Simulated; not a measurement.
# MgTe: single points about a listed cell

How do energy, forces, pressure and gap of MgTe change under random distortions, further strains and shifts, swapped elements? Each case is one self-consistent run.

Computed with an electronic-structure code (DFT PBE, scalar-relativistic, plane waves, PAW, unless a step's input says otherwise).

## Step 1: Starting point

It takes space group Fm-3m (No. 225, cubic). The conventional cell has a = 5.945 Å, b = 5.945 Å, c = 5.945 Å, α = 90.00°, β = 90.00°, γ = 90.00°. Mg (site symmetry m-3m) has 6 Te at 2.97 Å as nearest neighbours. Te (site symmetry m-3m) is surrounded by 6 Mg at 2.97 Å.

As a file:

```
Mg Te
1.0
     0.00000    2.97240    2.97240
     2.97240    0.00000    2.97240
     2.97240    2.97240    0.00000
Mg Te
1 1
Direct
  0.00000 0.00000 0.00000
  0.50000 0.50000 0.50000
```

The structure comes from the Materials Project (structure only).

## Step 2: Substitution of an element, cell strained: Te → Se, first probe

The change: Se takes all sites of Te, and lengths are scaled by 0.961 as a first guess of the size; strain xx, yy, zz, yz, xz, xy = -0.6, -0.6, -0.6, +0.0, +0.0, +0.0 %.

Input file input.yaml:

```yaml
crystal:
  lattice:
    - [0.0, 2.8397050044, 2.8397050044]
    - [2.8397050044, 0.0, 2.8397050044]
    - [2.8397050044, 2.8397050044, 0.0]
  atoms:
    - { symbol: Mg, position: [0.0, 0.0, 0.0] }
    - { symbol: Se, position: [0.5, 0.5, 0.5] }
basis:
  ecutwfc: 420
kpoints:
  mp_grid: { grid: [6, 6, 6] }
hamiltonian:
  xc: pbe
scf:
  occupations: { method: gaussian, width: 0.1 }
output:
  forces: true
  stress: true
  eigenvalues: true
```

Launch:

```sh
dft run input.yaml --threads 1 --pin off --max-ram 1331MiB --backend cpu --events-out ev --progress --plain --runs-dir out
```

Log, cut to the lines that bear on the results:

```text
[...]
SCF converged after 6 iterations
Free energy (F): -7395.296913 eV
[...]
E sigma→0 (E₀):  -7395.296913 eV
Fermi energy:    7.077387 eV
[...]
--- Forces (eV/Å), atoms counted from 1 ---
  atom   1  Mg    -0.00000000     0.00000000     0.00000000
  atom   2  Se     0.00000000    -0.00000000     0.00000000
[...]
--- Stress (GPa, compression-positive) ---
       -4.585964       0.000000      -0.000000
        0.000000      -4.585964      -0.000000
       -0.000000       0.000000      -4.585964
  P = ⅓ Tr σ = -4.5860 GPa (-45.860 kbar)
--- Band table (eV; the first three rows and the last of 16) ---
  k-point 0: bands = ["-69.3108", "-39.8183", "-39.8183", "-39.8140", "-39.8140", "-39.8140", "-36.0630", "-36.0630", "-36.0630", "-6.0523", "6.2722", "6.2722", "6.2722", "8.1220", "13.7086", "13.7086", "13.7086"]
[...]
```

Wall time 2.5 s (1 thread of an x86-64 CPU, shared host); peak memory 0.31 GiB.

## Step 3: One element swapped, cell strained: Te → Se

Edit input.yaml of step 2 so:

```diff
@@ -11,3 +11,3 @@
 kpoints:
-  mp_grid: { grid: [6, 6, 6] }
+  mp_grid: { grid: [8, 8, 8] }
 hamiltonian:
@@ -15,3 +15,3 @@
 scf:
-  occupations: { method: gaussian, width: 0.1 }
+  occupations: { method: gaussian, width: 0.02 }
 output:
```

Launch:

```sh
dft run input.yaml --threads 1 --pin off --max-ram 1331MiB --backend cpu --events-out ev --progress --plain --runs-dir out
```

Log, cut to the lines that bear on the results:

```text
Warning: RAYON_NUM_THREADS=1 ignored (pool sized by the plan → 1); use --threads N
[...]
Pseudopotentials: kind: paw
Pseudopotential: Mg, paw, valence charge 10, recommended cutoff 420 eV (normal), Mg.paw
Pseudopotential: Se, paw, valence charge 16, recommended cutoff 420 eV (normal), Se.paw
Functional definition: PBE
[...]
Crystal: 2 atoms, lattice volume = 45.798 Å³
Basis set: ecut = 420 eV, 893 PW (Γ), exchange–correlation on 54×54×54 points (8 copies of the dense FFT grid, shifted against one another)
Bands: 17, of which v1, the nominal top of the filled ones, is band 13 counted from 1 (12 counted from 0)
Symmetry: 48 space group operations
Space group: Fm-3m (ITA 225), of the structure as read, at distance tolerance 3.6e-5 Å
k-points: 29 of 512
[...]
SCF iter   1: F=—  HF=-7395.301477 eV  |F-HF|=—  |Δ(HF+E_count)|=         —  Δρ=8.61e-4  dr2=4.73e-4  ethr=1.77e-3  ⟨swp⟩=6.2  Hψ=2381  notcnv=0
[...]
SCF iter   6: F=-7395.300940 eV  HF=-7395.300940 eV  |F-HF|=6.82e-10  |Δ(HF+E_count)|=   1.16e-7  Δρ=1.60e-6  dr2=1.99e-9  ethr=3.72e-10  ⟨swp⟩=2.2  Hψ=1611  notcnv=0
[...]
SCF converged after 6 iterations
Free energy (F): -7395.300940 eV
[...]
E sigma→0 (E₀):  -7395.300940 eV
Fermi energy:    7.075726 eV
[...]
--- Forces (eV/Å), atoms counted from 1 ---
  atom   1  Mg    -0.00000000     0.00000000     0.00000000
  atom   2  Se     0.00000000     0.00000000     0.00000000
[...]
--- Stress (GPa, compression-positive) ---
       -4.603457       0.000000      -0.000000
       -0.000000      -4.603457       0.000000
       -0.000000       0.000000      -4.603457
  P = ⅓ Tr σ = -4.6035 GPa (-46.035 kbar)
--- Band table (eV; the first three rows and the last of 29) ---
  k-point 0: bands = ["-69.3066", "-39.8253", "-39.8253", "-39.8210", "-39.8210", "-39.8210", "-36.0589", "-36.0589", "-36.0589", "-6.0561", "6.2689", "6.2689", "6.2689", "8.1204", "13.7076", "13.7076", "13.7076"]
[...]
```

Run time: 3.5 s. Hardware: 1 thread of an x86-64 CPU, shared host; peak memory 0.32 GiB.

## Step 4: Changing settings: n_extra_bands 4

Edit input.yaml of step 3 so:

```diff
@@ -16,5 +16,6 @@
   occupations: { method: gaussian, width: 0.02 }
+  n_extra_bands: 4
 output:
   forces: true
+  eigenvalues: true
   stress: true
-  eigenvalues: true
```

Launch:

```sh
dft run input.yaml --threads 1 --pin off --max-ram 1331MiB --backend cpu --events-out ev --progress --plain --runs-dir out
```

Log, cut to the lines that bear on the results:

```text
Warning: RAYON_NUM_THREADS=1 ignored (pool sized by the plan → 1); use --threads N
scf.n_extra_bands = 4 over 13 filled bands (N_el = 26.0): the run solves 17 bands
[...]
Pseudopotentials: kind: paw
Pseudopotential: Mg, paw, valence charge 10, recommended cutoff 420 eV (normal), Mg.paw
Pseudopotential: Se, paw, valence charge 16, recommended cutoff 420 eV (normal), Se.paw
Functional definition: PBE
[...]
Crystal: 2 atoms, lattice volume = 45.798 Å³
Basis set: ecut = 420 eV, 893 PW (Γ), exchange–correlation on 54×54×54 points (8 copies of the dense FFT grid, shifted against one another)
Bands: 17, of which v1, the nominal top of the filled ones, is band 13 counted from 1 (12 counted from 0)
Symmetry: 48 space group operations
Space group: Fm-3m (ITA 225), of the structure as read, at distance tolerance 3.6e-5 Å
k-points: 29 of 512
[...]
SCF iter   1: F=—  HF=-7395.301477 eV  |F-HF|=—  |Δ(HF+E_count)|=         —  Δρ=8.61e-4  dr2=4.73e-4  ethr=1.77e-3  ⟨swp⟩=6.2  Hψ=2381  notcnv=0
[...]
SCF iter   6: F=-7395.300940 eV  HF=-7395.300940 eV  |F-HF|=6.82e-10  |Δ(HF+E_count)|=   1.16e-7  Δρ=1.60e-6  dr2=1.99e-9  ethr=3.72e-10  ⟨swp⟩=2.2  Hψ=1611  notcnv=0
[...]
SCF converged after 6 iterations
Free energy (F): -7395.300940 eV
[...]
E sigma→0 (E₀):  -7395.300940 eV
Fermi energy:    7.075726 eV
[...]
--- Forces (eV/Å), atoms counted from 1 ---
  atom   1  Mg    -0.00000000     0.00000000     0.00000000
  atom   2  Se     0.00000000     0.00000000     0.00000000
[...]
--- Stress (GPa, compression-positive) ---
       -4.603457       0.000000      -0.000000
       -0.000000      -4.603457       0.000000
       -0.000000       0.000000      -4.603457
  P = ⅓ Tr σ = -4.6035 GPa (-46.035 kbar)
--- Band table (eV; the first three rows and the last of 29) ---
  k-point 0: bands = ["-69.3066", "-39.8253", "-39.8253", "-39.8210", "-39.8210", "-39.8210", "-36.0589", "-36.0589", "-36.0589", "-6.0561", "6.2689", "6.2689", "6.2689", "8.1204", "13.7076", "13.7076", "13.7076"]
[...]
```

It took 3.3 s on 1 thread of an x86-64 CPU, shared host; peak memory 0.32 GiB.

```tsv
run	ending	energy change	pressure (GPa)	gap (eV)	force (eV/Å)	cycles	time
step 3	converged	0	-4.6	1.61	0.00	6	3.5 s
variant	converged	0.0 meV/atom	-4.6	1.61	0.00	6	3.3 s
```

The changed keys (n_extra_bands) make no visible difference here (energy 0.0 meV/atom).

## Step 5: A change within a subgroup

Against the listed cell: strain xx, yy, zz, yz, xz, xy = -1.6, -3.0, -3.2, +0.0, +0.0, +0.9 %; atoms moved by 0.25 Å root mean square, at most 0.25 Å.

Input file input.yaml:

```yaml
crystal:
  lattice:
    - [0.0259192863, 2.8844123215, 2.876030167]
    - [2.9248071725, 0.0259192863, 2.876030167]
    - [2.9507264588, 2.9103316078, 0.0]
  atoms:
    - { symbol: Mg, position: [-0.0557721571, 0.0557721571, -0.0206514306] }
    - { symbol: Te, position: [0.5557721571, 0.4442278429, 0.5206514306] }
basis:
  ecutwfc: 420
kpoints:
  mp_grid: { grid: [10, 10, 10] }
hamiltonian:
  xc: pbe
scf:
  occupations: { method: gaussian, width: 0.05 }
output:
  forces: true
  stress: true
  eigenvalues: true
  write_density: true
  write_potential: true
  elf: true
  volumetric_format: npy
```

Launch:

```sh
dft run input.yaml --threads 1 --pin off --max-ram 1331MiB --backend cpu --events-out ev --progress --plain --runs-dir out
```

Log, cut to the lines that bear on the results:

```text
Warning: RAYON_NUM_THREADS=1 ignored (pool sized by the plan → 1); use --threads N
[...]
Pseudopotentials: kind: paw
Pseudopotential: Mg, paw, valence charge 10, recommended cutoff 420 eV (normal), Mg.paw
Pseudopotential: Te, paw, valence charge 16, recommended cutoff 420 eV (normal), Te.paw
Functional definition: PBE
[...]
Crystal: 2 atoms, lattice volume = 48.523 Å³
Basis set: ecut = 420 eV, 941 PW (Γ), exchange–correlation on 60×60×60 points (8 copies of the dense FFT grid, shifted against one another)
Bands: 17, of which v1, the nominal top of the filled ones, is band 13 counted from 1 (12 counted from 0)
Symmetry: 2 space group operations
Space group: Cm (ITA 8), of the structure as read, at distance tolerance 3.6e-5 Å
k-points: 282 of 1000 (time reversal used)
[...]
SCF iter   1: F=—  HF=-8904.898147 eV  |F-HF|=—  |Δ(HF+E_count)|=         —  Δρ=1.26e-3  dr2=9.11e-4  ethr=1.77e-3  ⟨swp⟩=6.0  Hψ=25919  notcnv=0
[...]
SCF iter   6: F=-8904.896516 eV  HF=-8904.896516 eV  |F-HF|=4.65e-9  |Δ(HF+E_count)|=   2.77e-8  Δρ=3.15e-6  dr2=4.52e-9  ethr=3.13e-10  ⟨swp⟩=7.1  Hψ=31947  notcnv=0
[...]
SCF converged after 6 iterations
Free energy (F): -8904.896516 eV
[...]
E sigma→0 (E₀):  -8904.896516 eV
Fermi energy:    9.111533 eV
[...]
--- Forces (eV/Å), atoms counted from 1 ---
  atom   1  Mg    -0.23068761     2.26593380    -0.00000000
  atom   2  Te     0.23069303    -2.26597321     0.00000000
[...]
--- Stress (GPa, compression-positive) ---
        5.887342       1.405200      -0.000000
        1.405201      21.657871      -0.000000
       -0.000000      -0.000000       4.392913
  P = ⅓ Tr σ = 10.6460 GPa (106.460 kbar)
--- Band table (eV; the first three rows and the last of 282) ---
  k-point 0: bands = ["-67.1669", "-33.9398", "-33.9133", "-33.9125", "-27.1056", "-27.0877", "-27.0832", "-27.0706", "-27.0654", "-3.2063", "8.3794", "8.7394", "8.8781", "11.4480", "14.4133", "14.5525", "14.8538"]
[...]
```

Run time: 53 s. Hardware: 1 thread of an x86-64 CPU, shared host; peak memory 0.53 GiB.

The maps below are laid out on this run's own conventional cell (a, b, c = 5.769, 5.752, 4.071 Å).

Density in a lattice plane of the grid's cell (edges 5.77 and 4.07 Å, at 0.000 of the third edge), which holds Mg and Te.

Ten even steps from '0' (0.06 e/Å³) to '9' (27.55 e/Å³):
```
100000000024542000000244
000000000124320000000110
000000000111100000000000
000000000000000000000000
000000000000000000000000
000000000000000000000000
000000000000000000000000
000000000000000000000000
000000000000000000000000
000000000000000000000000
011000000000000000000000
442000000000011110000001
961000000000234210000027
720000000002554200000169
```
Columns run along the first of these edges and rows up along the second, over one cell in 24 and 14 even steps from the bottom left corner. Atoms in the plane (fractional): Mg at (0.98, 0.04), Te at (0.52, 0.96).

ELF in the same plane.

Values, 8 rows by 12 columns:
```
0.21 0.05 0.38 0.69 0.50 0.08 0.02 0.31 0.70 0.29 0.32 0.42
0.06 0.17 0.57 0.63 0.44 0.27 0.43 0.66 0.63 0.05 0.07 0.03
0.12 0.23 0.66 0.69 0.60 0.60 0.65 0.47 0.18 0.16 0.24 0.24
0.15 0.31 0.70 0.80 0.78 0.60 0.23 0.18 0.47 0.68 0.64 0.38
0.16 0.11 0.16 0.38 0.40 0.16 0.29 0.64 0.70 0.68 0.68 0.48
0.09 0.30 0.11 0.08 0.14 0.45 0.68 0.54 0.48 0.54 0.73 0.34
0.33 0.41 0.06 0.15 0.56 0.64 0.38 0.12 0.25 0.60 0.58 0.23
0.29 0.24 0.06 0.55 0.67 0.36 0.01 0.02 0.43 0.72 0.13 0.32
```
Columns run along the first of these edges and rows up along the second, over one cell in 12 and 8 even steps from the bottom left corner. Atoms in the plane (fractional): Mg at (0.98, 0.04), Te at (0.52, 0.96).

Both are smooth fields of the valence electrons: close to the nuclei they are not physical.

The highest ELF values outside the cores: 0.80 on the Te–Mg line, 1.4 Å from Te; 0.78 between the atoms, 1.3 Å from Mg.

## Step 6: A random distortion, cell strained

The change: strain xx, yy, zz, yz, xz, xy = -3.9, -0.6, -4.1, +2.9, +3.0, -1.7 %; atoms moved by 0.03 Å root mean square, at most 0.03 Å.

Input file input.yaml:

```yaml
crystal:
  lattice:
    - [0.037927763, 3.0396307999, 2.9377073678]
    - [2.9455544912, 0.0345392325, 2.9410958983]
    - [2.805138541, 2.9026033802, 0.1749551826]
  atoms:
    - { symbol: Mg, position: [-0.0081197143, 0.0006072544, 0.0018385846] }
    - { symbol: Te, position: [0.5081197143, 0.4993927456, 0.4981614154] }
basis:
  ecutwfc: 420
kpoints:
  mp_grid: { grid: [10, 10, 10] }
hamiltonian:
  xc: pbe
scf:
  occupations: { method: gaussian, width: 0.05 }
output:
  forces: true
  stress: true
  eigenvalues: true
```

Launch:

```sh
dft run input.yaml --threads 1 --pin off --max-ram 1331MiB --backend cpu --events-out ev --progress --plain --runs-dir out
```

Log, cut to the lines that bear on the results:

```text
Warning: RAYON_NUM_THREADS=1 ignored (pool sized by the plan → 1); use --threads N
[...]
Pseudopotentials: kind: paw
Pseudopotential: Mg, paw, valence charge 10, recommended cutoff 420 eV (normal), Mg.paw
Pseudopotential: Te, paw, valence charge 16, recommended cutoff 420 eV (normal), Te.paw
Functional definition: PBE
[...]
Crystal: 2 atoms, lattice volume = 48.020 Å³
Basis set: ecut = 420 eV, 935 PW (Γ), exchange–correlation on 60×60×60 points (8 copies of the dense FFT grid, shifted against one another)
Bands: 17, of which v1, the nominal top of the filled ones, is band 13 counted from 1 (12 counted from 0)
Symmetry: 1 space group operations
Space group: P1 (ITA 1), of the structure as read, at distance tolerance 3.6e-5 Å
k-points: 504 of 1000 (time reversal used)
[...]
SCF iter   1: F=—  HF=-8905.245414 eV  |F-HF|=—  |Δ(HF+E_count)|=         —  Δρ=1.46e-3  dr2=1.48e-3  ethr=1.77e-3  ⟨swp⟩=5.9  Hψ=45188  notcnv=0
[...]
SCF iter   6: F=-8905.243906 eV  HF=-8905.243906 eV  |F-HF|=5.55e-9  |Δ(HF+E_count)|=   3.34e-8  Δρ=3.47e-6  dr2=6.05e-9  ethr=1.02e-10  ⟨swp⟩=3.0  Hψ=34974  notcnv=0
[...]
SCF converged after 6 iterations
Free energy (F): -8905.243906 eV
[...]
E sigma→0 (E₀):  -8905.243858 eV
Entropy (-TS):   -0.000095 eV (-0.048 meV/atom)
Fermi energy:    9.344161 eV
[...]
--- Forces (eV/Å), atoms counted from 1 ---
  atom   1  Mg    -0.04142518     0.06627917     0.15504802
  atom   2  Te     0.04143213    -0.06628886    -0.15507415
[...]
--- Stress (GPa, compression-positive) ---
        7.233949       0.941296      -2.150803
        0.941296       3.893706      -1.784079
       -2.150803      -1.784079       7.739240
  P = ⅓ Tr σ = 6.2890 GPa (62.890 kbar)
--- Band table (eV; the first three rows and the last of 504) ---
  k-point 0: bands = ["-67.1060", "-33.8668", "-33.8584", "-33.8532", "-26.9530", "-26.9508", "-26.9327", "-26.9243", "-26.9120", "-3.0572", "8.4899", "8.8149", "9.4400", "11.5724", "14.3922", "14.5716", "15.9113"]
[...]
```

Run time: 64 s. Hardware: 1 thread of an x86-64 CPU, shared host; peak memory 0.69 GiB.

Sizes of the forces (eV/Å): Mg1 0.17, Te2 0.17.

## Step 7: Random moves and strain, cell strained

Against the listed cell: strain xx, yy, zz, yz, xz, xy = -1.4, -0.2, -3.8, -0.5, +1.2, +0.2 %; atoms moved by 0.03 Å root mean square, at most 0.03 Å.

Input file input.yaml:

```yaml
crystal:
  lattice:
    - [0.0420891163, 2.9532232708, 2.8450280848]
    - [2.9652614715, -0.0080254671, 2.8951426682]
    - [2.9358942067, 2.9739705895, 0.0213417977]
  atoms:
    - { symbol: Mg, position: [0.0066343802, -0.0005483793, -0.0074586313] }
    - { symbol: Te, position: [0.4933656198, 0.5005483793, 0.5074586313] }
basis:
  ecutwfc: 420
kpoints:
  mp_grid: { grid: [10, 10, 10] }
hamiltonian:
  xc: pbe
scf:
  occupations: { method: gaussian, width: 0.05 }
output:
  forces: true
  stress: true
  eigenvalues: true
```

Launch:

```sh
dft run input.yaml --threads 1 --pin off --max-ram 1331MiB --backend cpu --events-out ev --progress --plain --runs-dir out
```

Log, cut to the lines that bear on the results:

```text
Warning: RAYON_NUM_THREADS=1 ignored (pool sized by the plan → 1); use --threads N
[...]
Pseudopotentials: kind: paw
Pseudopotential: Mg, paw, valence charge 10, recommended cutoff 420 eV (normal), Mg.paw
Pseudopotential: Te, paw, valence charge 16, recommended cutoff 420 eV (normal), Te.paw
Functional definition: PBE
[...]
Crystal: 2 atoms, lattice volume = 49.709 Å³
Basis set: ecut = 420 eV, 945 PW (Γ), exchange–correlation on 60×60×60 points (8 copies of the dense FFT grid, shifted against one another)
Bands: 17, of which v1, the nominal top of the filled ones, is band 13 counted from 1 (12 counted from 0)
Symmetry: 1 space group operations
Space group: P1 (ITA 1), of the structure as read, at distance tolerance 3.7e-5 Å
k-points: 504 of 1000 (time reversal used)
[...]
SCF iter   1: F=—  HF=-8905.338780 eV  |F-HF|=—  |Δ(HF+E_count)|=         —  Δρ=1.51e-3  dr2=1.77e-3  ethr=1.77e-3  ⟨swp⟩=5.9  Hψ=45294  notcnv=0
[...]
SCF iter   6: F=-8905.337162 eV  HF=-8905.337162 eV  |F-HF|=3.24e-9  |Δ(HF+E_count)|=   3.95e-8  Δρ=2.96e-6  dr2=4.41e-9  ethr=1.04e-10  ⟨swp⟩=3.0  Hψ=34854  notcnv=0
[...]
SCF converged after 6 iterations
Free energy (F): -8905.337162 eV
[...]
E sigma→0 (E₀):  -8905.337162 eV
Entropy (-TS):   -0.000000 eV (-0.000 meV/atom)
Fermi energy:    8.689545 eV
[...]
--- Forces (eV/Å), atoms counted from 1 ---
  atom   1  Mg     0.09839953     0.00832312    -0.11948845
  atom   2  Te    -0.09841200    -0.00832372     0.11951192
[...]
--- Stress (GPa, compression-positive) ---
        3.630511      -0.121909      -0.815827
       -0.121909       2.332316       0.318359
       -0.815827       0.318359       5.924012
  P = ⅓ Tr σ = 3.9623 GPa (39.623 kbar)
--- Band table (eV; the first three rows and the last of 504) ---
  k-point 0: bands = ["-67.6129", "-34.3693", "-34.3674", "-34.3619", "-27.3835", "-27.3770", "-27.3689", "-27.3657", "-27.3592", "-3.3279", "8.2144", "8.4858", "8.5699", "10.9799", "14.2647", "14.2816", "14.7195"]
[...]
```

Wall time 64 s (1 thread of an x86-64 CPU, shared host); peak memory 0.7 GiB.

## Step 8: A change within a subgroup

The change: strain xx, yy, zz, yz, xz, xy = -1.0, +9.3, +1.5, +0.0, +1.6, +0.0 %; atoms moved by 0.03 Å root mean square, at most 0.03 Å.

Input file input.yaml:

```yaml
crystal:
  lattice:
    - [0.047290808, 3.2483821162, 3.0182295543]
    - [2.9907943464, 0.0, 3.0655203622]
    - [2.9435035385, 3.2483821162, 0.047290808]
  atoms:
    - { symbol: Mg, position: [0.0068992685, 0.0018256809, -0.0068992685] }
    - { symbol: Te, position: [0.4931007315, 0.4981743191, 0.5068992685] }
basis:
  ecutwfc: 420
kpoints:
  mp_grid: { grid: [10, 10, 10] }
hamiltonian:
  xc: pbe
scf:
  occupations: { method: gaussian, width: 0.05 }
output:
  forces: true
  stress: true
  eigenvalues: true
```

Launch:

```sh
dft run input.yaml --threads 1 --pin off --max-ram 1331MiB --backend cpu --events-out ev --progress --plain --runs-dir out
```

Log, cut to the lines that bear on the results:

```text
Warning: RAYON_NUM_THREADS=1 ignored (pool sized by the plan → 1); use --threads N
[...]
Pseudopotentials: kind: paw
Pseudopotential: Mg, paw, valence charge 10, recommended cutoff 420 eV (normal), Mg.paw
Pseudopotential: Te, paw, valence charge 16, recommended cutoff 420 eV (normal), Te.paw
Functional definition: PBE
[...]
Crystal: 2 atoms, lattice volume = 57.704 Å³
Basis set: ecut = 420 eV, 1121 PW (Γ), exchange–correlation on 60×60×60 points (8 copies of the dense FFT grid, shifted against one another)
Bands: 17, of which v1, the nominal top of the filled ones, is band 13 counted from 1 (12 counted from 0)
Symmetry: 2 space group operations
Space group: Cm (ITA 8), of the structure as read, at distance tolerance 3.9e-5 Å
k-points: 282 of 1000 (time reversal used)
[...]
SCF iter   1: F=—  HF=-8905.308298 eV  |F-HF|=—  |Δ(HF+E_count)|=         —  Δρ=1.50e-3  dr2=2.30e-3  ethr=1.77e-3  ⟨swp⟩=6.0  Hψ=25467  notcnv=0
[...]
SCF iter   6: F=-8905.306983 eV  HF=-8905.306983 eV  |F-HF|=4.77e-10  |Δ(HF+E_count)|=   1.12e-8  Δρ=1.61e-6  dr2=9.84e-10  ethr=3.85e-10  ⟨swp⟩=6.2  Hψ=21313  notcnv=0
[...]
SCF converged after 6 iterations
Free energy (F): -8905.306983 eV
[...]
E sigma→0 (E₀):  -8905.306959 eV
Entropy (-TS):   -0.000049 eV (-0.024 meV/atom)
Fermi energy:    6.789287 eV
[...]
--- Forces (eV/Å), atoms counted from 1 ---
  atom   1  Mg     0.06400664    -0.00000000    -0.05773581
  atom   2  Te    -0.06401763     0.00000000     0.05774626
[...]
--- Stress (GPa, compression-positive) ---
       -0.757033      -0.000000      -0.999309
       -0.000000      -4.555872      -0.000000
       -0.999309      -0.000000      -1.970918
  P = ⅓ Tr σ = -2.4279 GPa (-24.279 kbar)
--- Band table (eV; the first three rows and the last of 282) ---
  k-point 0: bands = ["-69.6867", "-36.4538", "-36.4364", "-36.4286", "-29.0781", "-29.0702", "-29.0602", "-29.0538", "-29.0482", "-4.4294", "6.1901", "6.5625", "6.7702", "8.1923", "12.2127", "12.6458", "13.1136"]
[...]
```

It took 41 s on 1 thread of an x86-64 CPU, shared host; peak memory 0.57 GiB.

## Step 9: Summary of results

| step | case | energy (meV/atom) | pressure (GPa) | largest force (eV/Å) | gap on the mesh (eV) |
| --- | --- | --- | --- | --- | --- |
| 3 | one element swapped, cell strained: Te → Se | n/a | -4.6 | 0.00 | 1.61 |
| 5 | a change within a subgroup | +0.0 | 10.6 | 2.28 | 0.47 |
| 6 | a random distortion, cell strained | -173.7 | 6.3 | 0.17 | 0.00 |
| 7 | random moves and strain, cell strained | -220.3 | 4.0 | 0.16 | 0.24 |
| 8 | a change within a subgroup | -205.2 | -2.4 | 0.09 | 0.04 |

Energies are counted from step 5, with the smearing taken to zero. Other atoms or functionals have another zero of energy (n/a). A gap of 0.00 means none on the mesh at this level.

In words: Among the distorted cells of the listed formula and level the largest force, 2.28 eV/Å, comes in step 5, shared by 2 atoms. Among the distorted cells of the listed formula and level the gap runs from none (metal) to 0.47 eV. Spin-orbit coupling is left out, which matters for the bands of Te.

These are semilocal Kohn-Sham gaps, which aren't the measured quantity. Such gaps usually fall short of the measured ones; spin-orbit coupling, left out here, narrows gaps with Te, so the two errors partly cancel.
